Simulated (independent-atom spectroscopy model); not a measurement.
Microprobe k-ratios of HgI₂

Material: HgI₂, density 6.432 g/cm³ (from a cell in the Crystallography Open Database). Simulated microprobe data: single-scattering Monte Carlo (8000 tracks, Dirac elastic cross sections, Joy-Luo stopping), k-ratios against notional pure-element standards, absorption on the way out, no fluorescence or Coster-Kronig feeding. H to Be give no line.

Beam 20 keV at normal incidence, take-off angle 52.5°.

| line | mass share (%) | k-ratio | k / mass fraction | escaping fraction | mean depth (nm) |
| --- | --- | --- | --- | --- | --- |
| Hg Mα | 44.1 | 0.383 | 0.87 | 0.65 | 450 |
| I Lα | 55.9 | 0.515 | 0.92 | 0.79 | 410 |

Run: 0.61 s of CPU time on 1 thread of Intel(R) Xeon(R) Processor @ 2.60GHz (shared host), peak memory 0.87 GiB. The time includes the standards where they had not yet been cached.
